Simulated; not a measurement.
Ba4LiB3N6 — 11B NMR of the central transition

Cell: a computed structure from the Materials Project (it need not be an observed phase).

```cif
data_Ba4LiB3N6
_symmetry_space_group_name_H-M 'Im-3m'
_symmetry_Int_Tables_number 229
_cell_length_a 7.9380
_cell_length_b 7.9380
_cell_length_c 7.9380
_cell_angle_alpha 90.000
_cell_angle_beta 90.000
_cell_angle_gamma 90.000
loop_
_atom_site_label
_atom_site_type_symbol
_atom_site_symmetry_multiplicity
_atom_site_Wyckoff_symbol
_atom_site_fract_x
_atom_site_fract_y
_atom_site_fract_z
Ba Ba 8 c 0.2500 0.2500 0.2500
Li Li 2 a 0.0000 0.0000 0.0000
B B 6 b 0.5000 0.0000 0.0000
N N 12 e 0.3290 0.0000 0.0000
```

One atom of each set is listed; the run and its k-mesh use a cell of 14 atoms with edges of 6.87, 6.87, 6.87 Å.

Method: Kohn–Sham DFT, PBE, plane waves and PAW (field gradients read without the response of the frozen cores, which leaves them typically 4 to 6 % off), scalar-relativistic, 420 eV cutoff, Γ-centred 5×5×5 k-points, Fermi–Dirac smearing 0.02 eV.

11B has I = 3/2 and Q = 40.59 mb (Pyykkö 2018); at 16.4 T its Larmor frequency is ν₀ = 224.1 MHz. Only the quadrupole interaction is simulated: positions count from each site's isotropic chemical shift, and J coupling is left out, as are shift anisotropy and dipolar coupling, which fast spinning averages.

Simulated pattern of one B site (fast magic-angle spinning, Gaussian broadening 0.1 kHz):

| offset (kHz) | height |
| --- | --- |
| -2.807 | 0 |
| -2.724 | 1 |
| -2.641 | 4 |
| -2.559 | 5 |
| -2.476 | 5 |
| -2.393 | 5 |
| -2.311 | 5 |
| -2.228 | 5 |
| -2.145 | 6 |
| -2.063 | 6 |
| -1.980 | 6 |
| -1.897 | 6 |
| -1.815 | 7 |
| -1.732 | 35 |
| -1.649 | 79 |
| -1.567 | 58 |
| -1.484 | 45 |
| -1.402 | 40 |
| -1.319 | 38 |
| -1.236 | 36 |
| -1.154 | 36 |
| -1.071 | 35 |
| -0.988 | 36 |
| -0.906 | 37 |
| -0.823 | 39 |
| -0.740 | 42 |
| -0.658 | 46 |
| -0.575 | 55 |
| -0.492 | 77 |
| -0.410 | 100 |
| -0.327 | 28 |
| -0.245 | 1 |

**Question.** Which |C_Q| and η does the pattern imply?

**Answer.** The pattern spans 2.31 kHz before broadening and its centre of gravity is at -1.08 kHz, which fixes P_Q; the places of the horns and steps fix η. That gives P_Q = 3.11 MHz, |C_Q| = 3.11 MHz and η = 0.00. The sign of C_Q can't be read from the pattern.

An axis of threefold or higher order runs through B, so V_zz lies along it and η is zero.

The run took 15 s of wall time (15 s of CPU time) and 0.52 GiB at its peak, on 1 thread of Arm Neoverse V1 (aarch64; 8 cores open to the job, memory cap 2.5 GiB, no GPU), a shared host with a load of 1.1 a core.
